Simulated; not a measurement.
# Where the states of TlSbTe$_{2}$ lie

```
Tl Sb Te
1.0
     2.21250    1.27739    7.76767
    -2.21250    1.27739    7.76767
     0.00000   -2.55477    7.76767
Tl Sb Te
1 1 2
Direct
  0.00000 0.00000 0.00000
  0.50000 0.50000 0.50000
  0.24300 0.24300 0.24300
  0.75700 0.75700 0.75700
```

The cell is COD entry 2310909, as deposited and not checked against the literature; nothing was relaxed.

No spin–orbit coupling, which matters for the heavy atoms here.

These are results of DFT, PBE, all-electron LAPW, scalar-relativistic, not measurements.

Settings: a Γ-centred 9×9×9 k mesh, Fermi–Dirac smearing of 0.05 eV, basis error target 1 meV/atom, no spin polarisation.

States per eV and cell, averaged over 0.6 eV, from -10.0 to 5.4 eV, with energies (bin centres) from the Fermi level; empty bins are left out. 

| E (eV) | total |
| --- | --- |
| -9.8 | 0.31 |
| -9.2 | 1.72 |
| -8.6 | 1.16 |
| -8.0 | 0.15 |
| -6.2 | 3.11 |
| -5.6 | 0.22 |
| -5.0 | 0.78 |
| -4.4 | 1.94 |
| -3.8 | 2.89 |
| -3.2 | 2.85 |
| -2.6 | 2.75 |
| -2.0 | 3.21 |
| -1.4 | 3.09 |
| -0.8 | 2.43 |
| -0.2 | 0.05 |
| 0.4 | 0.74 |
| 1.0 | 4.18 |
| 1.6 | 3.12 |
| 2.2 | 1.49 |
| 2.8 | 0.57 |
| 3.4 | 3.48 |
| 4.0 | 4.19 |
| 4.6 | 3.27 |
| 5.2 | 2.73 |

The run behind this (4 atoms in its input) needed 2.9 min on one thread of Arm Neoverse V2, with a peak memory of 1 GiB. Command: `dft run input.yaml --threads 1 --pin off --max-ram 4096MiB --backend cpu --events-out ev --progress --plain --runs-dir out`. The host was shared, and the program was a development build.
